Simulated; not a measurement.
# Sc on a Ga site in GaP

All numbers are calculated (PBE, no spin polarisation, no spin-orbit coupling; PAW set soft_2, 420 eV, k-mesh 2×2×2 shifted by half a step), not measured.

The relaxed host crystal (Kohn–Sham gap 1.58 eV):

```yaml
crystal:
  lattice:
    - [0.00000, 2.75256, 2.75256]
    - [2.75256, 0.00000, 2.75256]
    - [2.75256, 2.75256, 0.00000]
  atoms:
    - { symbol: Ga, position: [0.00000, 0.00000, 0.00000] }
    - { symbol: P, position: [0.25000, 0.25000, 0.25000] }
```

Supercell of 32 atoms, rows of the matrix [[3,-1,-1],[-1,3,-1],[-1,-1,3]] times the cell vectors; Sc on a Ga site at (0.000, 0.000, 0.000) in fractions of the cell above. Atoms are relaxed at the host's cell.

Distances from the Sc atom (Å), by shell of the perfect crystal:

| shell | perfect crystal | relaxed, charge 0 |
| --- | --- | --- |
| 4 P | 2.38 | 2.52 |

```tsv
charge	gap of the cell on the mesh (eV)	carriers
0	2.10	none in the bands
```

On this mesh the host's own supercell has a gap of 2.30 eV.

Formation energy of the neutral defect: -0.49 eV, taking atoms from and to the elements' standard states (no corrections for gases), so it belongs to those chemical potentials alone.

A negative value doesn't mean that the atoms enter by themselves: with the elements as reservoirs, compounds of them would form first.

Caveats: semilocal functionals make gaps too small, which shifts levels too; small supercell, so energies and levels can be off by tenths of an eV; the atoms kept the symmetry of the start, so a distorted state could lie lower.

Run times: 4 of the runs behind this (inputs of 2 to 32 atoms) took 0.79 to 16 s of wall time each, on 8 threads of Arm Neoverse V2. Of these: PBE cell relaxation (2 atoms), 1.2 s; PBE single point (32 atoms), 3.7 s; PBE relaxation (32 atoms), 16 s. Launch command: `dft run input.yaml --threads 8 --pin off --max-ram 16384MiB --backend cpu --events-out ev --progress --plain --runs-dir out`. This isn't a like-for-like benchmark. The machines were shared with other jobs. The program was a development build.
